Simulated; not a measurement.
**LaHg2: convergence with smearing width**

Input of the first run (smearing width 0.3 eV); the others differ in this setting and in those tied to it:

The input input.yaml:

```yaml
crystal:
  lattice:
    - [4.96, 0.0, 0.0]
    - [-2.48, 4.2954860028, 0.0]
    - [0.0, 0.0, 3.65]
  atoms:
    - { symbol: Hg, position: [0.6666666667, 0.3333333333, 0.55] }
    - { symbol: Hg, position: [0.3333333333, 0.6666666667, 0.45] }
    - { symbol: La, position: [0.0, 0.0, 0.0] }
hamiltonian:
  xc: lda
  pseudopotentials: { kind: paw }
kpoints:
  mp_grid: { grid: [5, 5, 6] }
scf:
  occupations: { method: fermi_dirac, width: 0.3 }
output:
  forces: true
  stress: true
  eigenvalues: true
```

Potentials or basis: built-in PAW.

Run with:

```sh
$ dft run input.yaml --threads 2 --pin off --max-ram 5632MiB --backend cpu --events-out ev --progress --plain --runs-dir out
```

Hardware: 2 threads of Arm Neoverse V2 (shared host).

Question: The values tried are 0.3 eV, 0.2 eV, 0.15 eV, 0.1 eV, 0.05 eV, 0.025 eV, 0.01 eV, 0.005 eV, loosest first. From which on does the energy stay within 1 meV/atom of the tightest run that finished?

Answer: From 0.05 eV on.

```tsv
smearing width	energy less the tightest run, at zero smearing (meV/atom)	pressure (GPa)	largest force (eV/Å)	SCF cycles	CPU time (s)	peak memory (GiB)
0.3 eV	4.19	-2.22	0.228	6	3.6	0.37
0.2 eV	3.27	-2.72	0.246	7	2.9	0.36
0.15 eV	2.82	-2.90	0.258	6	2.8	0.36
0.1 eV	1.71	-3.04	0.273	6	2.8	0.36
0.05 eV	0.18	-3.15	0.294	6	2.8	0.36
0.025 eV	-0.20	-3.17	0.304	6	2.8	0.36
0.01 eV	-0.06	-3.18	0.303	6	2.8	0.36
0.005 eV	0.00	-3.18	0.302	6	2.6	0.36
```

Against the tightest run, the pressure stays within 0.1 GPa from 0.05 eV on; the largest force stays within 0.005 eV/Å from 0.025 eV on. Narrower smearing needs a denser k mesh, so at a fixed mesh the narrowest width isn't the most accurate. The tightest run that finished is the yardstick and may itself not be fully converged.

Caveat, for the tightest run too: the PAW data sets come from PBE, with cores solved anew for the run's functional, which leaves a small shift of forces and pressure. The run has no spin-orbit coupling, so splittings on Hg, La are missing.
